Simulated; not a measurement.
Gradients around a point defect in SiC with Zr replacing C

Defect: Zr replacing C, neutral cell, 48 atoms; a supercell of SiC (wurtzite type, P6_3mc) built from a structure deposited in the COD, with the ions relaxed around the defect (PBE).

```
Si Zr C
1.0
     6.15200    0.00000    0.00000
    -4.61400    7.99168    0.00000
     0.00000    0.00000   10.09600
Si Zr C
24 1 23
Direct
  0.16841 0.22981 0.90589
  0.16138 0.22328 0.50512
  0.16657 0.55605 0.00978
  0.16344 0.55636 0.50079
  0.16479 0.88999 0.00540
  0.15898 0.88448 0.50959
  0.68544 0.22780 0.00094
  0.66063 0.22443 0.51201
  0.66847 0.55508 0.00654
  0.66708 0.55560 0.50083
  0.66202 0.88661 0.00293
  0.65818 0.88241 0.50702
  0.36419 0.10644 0.28273
  0.34078 0.10486 0.75128
  0.33333 0.44123 0.25642
  0.34651 0.46290 0.74642
  0.33686 0.78972 0.25392
  0.32900 0.77536 0.75805
  0.72443 0.08884 0.28450
  0.81245 0.10149 0.74534
  0.85495 0.45034 0.24919
  0.83583 0.44834 0.75624
  0.83065 0.77766 0.25431
  0.83166 0.77627 0.75763
  0.09411 0.15902 0.13085
  0.16716 0.22505 0.70500
  0.19068 0.57449 0.19563
  0.16260 0.55792 0.68851
  0.15795 0.89266 0.19142
  0.16198 0.88432 0.69580
  0.82267 0.26050 0.16484
  0.66921 0.22771 0.69540
  0.67264 0.55522 0.19284
  0.67331 0.55815 0.68833
  0.67249 0.89432 0.19049
  0.65926 0.88099 0.69155
  0.32246 0.10730 0.46628
  0.34196 0.11301 0.94050
  0.33228 0.44546 0.44715
  0.34241 0.45669 0.93504
  0.32929 0.77938 0.44187
  0.32963 0.77729 0.94359
  0.82345 0.10894 0.45993
  0.81983 0.10168 0.92755
  0.82938 0.44096 0.43910
  0.83759 0.44921 0.94032
  0.83042 0.77776 0.44168
  0.83120 0.77665 0.94346
```

Sites (sets of like atoms) are named by element and the number of their first atom in this list.

The defect sits at fractional position (0.0941, 0.1590, 0.1308).

Computed with an electronic-structure code: DFT, PBE, plane waves and PAW, scalar-relativistic, 420 eV cutoff, Γ-centred 4×3×2 k-points, Fermi–Dirac smearing 0.01 eV.

V_zz is the principal component of the electric field gradient with the largest magnitude, η = (V_xx − V_yy)/V_zz and C_Q = eQV_zz/h.

Moments used: Q(91Zr) = -176.0 mb. A dash for C_Q marks nuclei without such a moment.

The last gradient column comes from a run on the pure host: its own cell of 4 atoms at the same lattice, PBE, 12×12×7 k-points, ions relaxed with PBE. Small differences can come from the two k-meshes. Its pressure is 3 GPa.

(1) What gradients do the nuclei at and around the defect feel?

Results:

(1) The run is not spin-polarised.

```json
{"site": "Zr", "atoms alike": "1", "distance (Å)": "0.00", "to the next image (Å)": "6.15", "V_zz (10²¹ V/m²)": "14.90", "η": "0.63", "C_Q (MHz)": "-63.4", "V_zz (η) in the pure host": "C 0.20 (0.00)"}
{"site": "C31", "atoms alike": "1", "distance (Å)": "2.31", "to the next image (Å)": "4.11", "V_zz (10²¹ V/m²)": "-0.67", "η": "0.93", "C_Q (MHz)": "–", "V_zz (η) in the pure host": "0.20 (0.00)"}
{"site": "Si1", "atoms alike": "1", "distance (Å)": "2.34", "to the next image (Å)": "6.46", "V_zz (10²¹ V/m²)": "-2.17", "η": "0.22", "C_Q (MHz)": "–", "V_zz (η) in the pure host": "0.34 (0.00)"}
{"site": "Si13", "atoms alike": "1", "distance (Å)": "2.48", "to the next image (Å)": "4.54", "V_zz (10²¹ V/m²)": "-5.79", "η": "0.51", "C_Q (MHz)": "–", "V_zz (η) in the pure host": "0.34 (0.00)"}
{"site": "C44", "atoms alike": "1", "distance (Å)": "2.54", "to the next image (Å)": "5.18", "V_zz (10²¹ V/m²)": "-0.65", "η": "0.50", "C_Q (MHz)": "–", "V_zz (η) in the pure host": "0.20 (0.00)"}
{"site": "Si19", "atoms alike": "1", "distance (Å)": "2.55", "to the next image (Å)": "4.51", "V_zz (10²¹ V/m²)": "4.25", "η": "0.78", "C_Q (MHz)": "–", "V_zz (η) in the pure host": "0.34 (0.00)"}
{"site": "C35", "atoms alike": "1", "distance (Å)": "2.59", "to the next image (Å)": "5.26", "V_zz (10²¹ V/m²)": "0.55", "η": "0.96", "C_Q (MHz)": "–", "V_zz (η) in the pure host": "0.20 (0.00)"}
{"site": "Si15", "atoms alike": "1", "distance (Å)": "2.59", "to the next image (Å)": "6.03", "V_zz (10²¹ V/m²)": "-4.63", "η": "0.12", "C_Q (MHz)": "–", "V_zz (η) in the pure host": "0.34 (0.00)"}
{"site": "C38", "atoms alike": "1", "distance (Å)": "2.62", "to the next image (Å)": "4.83", "V_zz (10²¹ V/m²)": "0.69", "η": "0.40", "C_Q (MHz)": "–", "V_zz (η) in the pure host": "0.20 (0.00)"}
{"site": "Si2", "atoms alike": "1", "distance (Å)": "3.82", "to the next image (Å)": "6.34", "V_zz (10²¹ V/m²)": "6.16", "η": "0.17", "C_Q (MHz)": "–", "V_zz (η) in the pure host": "0.34 (0.00)"}
{"site": "Si18", "atoms alike": "1", "distance (Å)": "5.67", "to the next image (Å)": "5.82", "V_zz (10²¹ V/m²)": "-0.86", "η": "0.72", "C_Q (MHz)": "–", "V_zz (η) in the pure host": "0.34 (0.00)"}
{"site": "C34", "atoms alike": "1", "distance (Å)": "5.75", "to the next image (Å)": "6.56", "V_zz (10²¹ V/m²)": "-0.23", "η": "0.41", "C_Q (MHz)": "–", "V_zz (η) in the pure host": "0.20 (0.00)"}
```

The nearest sites are listed, then the nearest (where missing) and the farthest of each element, and those where the tensor moves most: 12 of 48 sites, with |V_zz| up to 3.67 on the others.

Against the pure host, among the host's own atoms, the gradient tensor moves most on Si2 at 3.82 Å, by 5.83 along its most changed direction (V_zz from 0.34 to 6.16); on C34, the farthest listed (5.75 Å), it moves by 0.28. On C31, Si1, Si13, C44, Si19, C35, Si15 and C34 the largest value lies along another axis than in the host, so the two V_zz can't be compared directly. On Si18 the defect's part outweighs the host's, and V_zz turns sign along the same axis.

The impurity has 5 C at 2.31–2.75 Å, 1 Si at 2.34 Å; also 5 Si at 2.48–3.01 Å, 1 C at 3.10 Å. It stands 0.8 Å off the host's site.

The defect repeats with the cell of 48 atoms, so it feels its images. Si18 lies about as near to a second image as to the first, so V_zz and η there (zeros too) aren't those beside a lone defect. The shape of the repeated cell lowers the symmetry of the defect's site from 3m to 1, so η and the spread among like neighbours partly reflect the cell. Without spin–orbit coupling (the program notes it for Zr) the gradients can shift by some per cent, and by up to a factor of two as the program warns. With a gap of 0.6 eV on this mesh, small gradients can still move by 0.1 × 10²¹ V/m² or more as the k-mesh gets denser. The cell keeps the host's lattice, and with the defect in it the PBE pressure is 11 GPa. Where η is near 1 the sign of V_zz means little.

The relaxation (17 steps) took 29 min of wall time (29 min of CPU time) and 1.4 GiB at its peak, on 1 thread of Arm Neoverse V1 (aarch64; 8 cores open to the job, memory cap 3.0 GiB, no GPU), a shared host with a load of 0.4 a core.
